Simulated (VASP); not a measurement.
The system is GaAu.

```xyz
8
Lattice="6.2670 0.0000 0.0000 0.0000 3.4210 0.0000 0.0000 0.0000 6.3970" Properties=species:S:1:pos:R:3 pbc="T T T"
Ga    5.0449    2.5657    3.7742
Ga    1.2221    0.8552    2.6228
Ga    4.3556    0.8552    0.5757
Ga    1.9114    2.5657    5.8213
Au    6.2043    2.5657    1.1770
Au    0.0627    0.8552    5.2200
Au    3.1962    0.8552    4.3755
Au    3.0708    2.5657    2.0215
```

- Program: VASP 6.6.1
- Task: relaxation of cell and atoms
- Functional: LDA
- Potentials or basis: VASP PAW LDA potentials, release 64 (Ga_d, Au)
- Cutoff: 600 eV
- k mesh: 6 × 12 × 6
- Occupations: methfessel-paxton, width 0.1 eV
- Spin: no spin polarisation

At the start: pressure 0.3 GPa; volume 17.14 Å³/atom.

Question: Where does the relaxation end?

Answer: Over 19 steps the energy falls by 44.6 meV/atom and the volume is 16.93 Å³/atom (-1.3 %); space group Pnma (No. 62, to 0.05 Å).

The path:
```csv
step,energy change (eV),largest force (eV/Å),pressure (GPa),volume (Å³)
1,0.0000,0.7973,0.34,137.15
2,-0.1785,0.5094,-1.08,137.84
3,-0.2390,0.2985,-1.87,138.57
4,-0.2782,0.3113,2.19,134.04
5,-0.2836,0.2821,1.07,135.15
6,-0.3331,0.1021,0.30,135.70
7,-0.3385,0.2125,-0.03,135.95
8,-0.3499,0.1204,-0.23,135.98
9,-0.3510,0.0840,-0.33,135.99
10,-0.3527,0.0536,0.53,135.05
11,-0.3529,0.0517,0.31,135.27
12,-0.3548,0.0534,0.07,135.49
13,-0.3551,0.0581,-0.06,135.60
14,-0.3560,0.0201,-0.01,135.52
15,-0.3562,0.0165,0.03,135.46
16,-0.3565,0.0107,-0.03,135.52
17,-0.3565,0.0091,-0.09,135.58
18,-0.3566,0.0091,0.15,135.30
19,-0.3566,0.0068,-0.01,135.42
```

Final structure:
```yaml
crystal:
  lattice:
    - [6.01896, 0.00000, 0.00000]
    - [0.00000, 3.58093, 0.00000]
    - [0.00000, 0.00000, 6.28313]
  atoms:
    - { symbol: Ga, position: [0.82318, 0.75000, 0.57516] }
    - { symbol: Ga, position: [0.17682, 0.25000, 0.42484] }
    - { symbol: Ga, position: [0.67682, 0.25000, 0.07516] }
    - { symbol: Ga, position: [0.32318, 0.75000, 0.92484] }
    - { symbol: Au, position: [0.99267, 0.75000, 0.18582] }
    - { symbol: Au, position: [0.00733, 0.25000, 0.81418] }
    - { symbol: Au, position: [0.50733, 0.25000, 0.68582] }
    - { symbol: Au, position: [0.49267, 0.75000, 0.31418] }
```

The LDA cell relaxation behind this (8 atoms in its input) needed 28 min on 4 MPI ranks of Intel Xeon 6975P-C (Granite Rapids). Launch command: `mpirun -np 4 vasp_std > vasp.out`. The host was shared with other jobs.
